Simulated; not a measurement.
Computed properties of K₂HgO₂ (I4/mmm)

All numbers come from a plane-wave code. Calculated for a static, non-magnetic cell.

K₂HgO₂ (started from an entry of an open crystallographic database), relaxed with r2SCAN. The symmetry is I4/mmm (No. 139, tetragonal); conventional cell a = 3.899 Å, c = 13.955 Å, 21.22 Å³ an atom. Around K lie 5 O at 2.64–2.79 Å; around Hg lie 2 O at 1.97 Å; around O lie 1 Hg at 1.97 Å and 5 K at 2.64–2.79 Å.

```yaml
crystal:
  lattice:
    - [-1.94963, 1.94963, 6.97760]
    - [1.94963, -1.94963, 6.97760]
    - [1.94963, 1.94963, -6.97760]
  atoms:
    - { symbol: K, position: [0.33015, 0.33015, 0.00000] }
    - { symbol: K, position: [0.66985, 0.66985, 0.00000] }
    - { symbol: Hg, position: [0.00000, 0.00000, 0.00000] }
    - { symbol: O, position: [0.14104, 0.14104, 0.00000] }
    - { symbol: O, position: [0.85896, 0.85896, 0.00000] }
```

Relaxed lattice by functional, symmetry kept:
```
functional  k mesh  a (Å)   c (Å)  volume (Å³/atom)
       PBE   8×8×8  3.995  14.066             22.45
    r2SCAN   8×8×8  3.899  13.955             21.22
    PBEsol   8×8×8  3.891  13.863             20.99
       LDA   8×8×8  3.777  13.678             19.51
```

On this one geometry the levels give:
```
   level    k mesh  gap (eV)      kind                       edges  least direct gap (eV)
     LDA  10×10×10      2.12  indirect  Γ → (0.240, -0.242, 0.242)                   2.17
     PBE  10×10×10      2.23  indirect             Γ → S₀–Γ (0.10)                   2.32
 PBE+SOC  10×10×10      2.15  indirect  Γ → (0.240, -0.242, 0.242)                   2.30
  r2SCAN  10×10×10      2.49  indirect  Γ → (0.240, -0.242, 0.242)                   2.70
   HSE06     6×6×6      3.42  indirect  Γ → (0.240, -0.242, 0.242)                   3.71
DDH-PBE0     6×6×6      4.73  indirect  Γ → (0.240, -0.242, 0.242)                   5.03
    PBE0     6×6×6      4.15  indirect  Γ → (0.240, -0.242, 0.242)                   4.45
```
PBE: smearing of 0.02 eV; the others have fixed occupations.
Wave cutoffs: 420 eV, 500 eV (r2SCAN).
Points off the special ones are mesh points or PBE's searched band edges, reused at the other levels.

The HSE06 gap is indirect, 3.42 eV (Γ to k = (0.240, -0.242, 0.242)), below the direct gap of 3.71 eV at k = (0.240, -0.242, 0.242). Spin-orbit coupling changes the PBE gap by -0.08 eV, to 2.15 eV.

r2SCAN covers 21 % of the step from PBE to HSE06. Spin-orbit coupling moves the least or the direct gap by up to 0.08 eV, so it is at the margin where a tenth of an eV counts. All these functionals give a gap of the same kind, indirect.

PBE (ground state on 8×8×8): ε∞: 2.84 along x and y, 3.62 along z. Born charges, averaged over directions: K +1.21, Hg +0.77, O -1.60 e.

On the PBEsol cell (a = 3.891 Å, c = 13.863 Å), with PBEsol: The zone-centre optical frequencies run from 83 to 619 cm⁻¹, none imaginary (the rest of the zone wasn't tested). With the long-range field the highest mode reaches 691 cm⁻¹. ε∞: 2.89 along x and y, 3.67 along z. With the ions relaxed, ε⁰ is 6.3 along x and y, 7.3 along z. Born charges, averaged over directions: K +1.22, Hg +0.77, O -1.60 e.

Only the levels marked +SOC include spin-orbit coupling.

Coordinates of k points refer to the reciprocal vectors of the primitive cell of the runs.

Cost: 9 of the runs behind this took 9.8 s to 8.3 min of wall time each (median 47 s), on 2 threads (processor not recorded). Among them: LDA single point (5 atoms), 9.8 s; PBE band structure (5 atoms), 11 s; PBE relaxation (5 atoms), 31 s; PBEsol relaxation (5 atoms), 47 s; r2SCAN relaxation (5 atoms), 87 s; PBEsol phonon run, 8.3 min. Launch command: `dft run input.yaml --threads 2 --pin off --max-ram 29491MiB --backend cpu --events-out ev --progress --plain --runs-dir out`. Each time covers all that its run computed. The program was a development build.
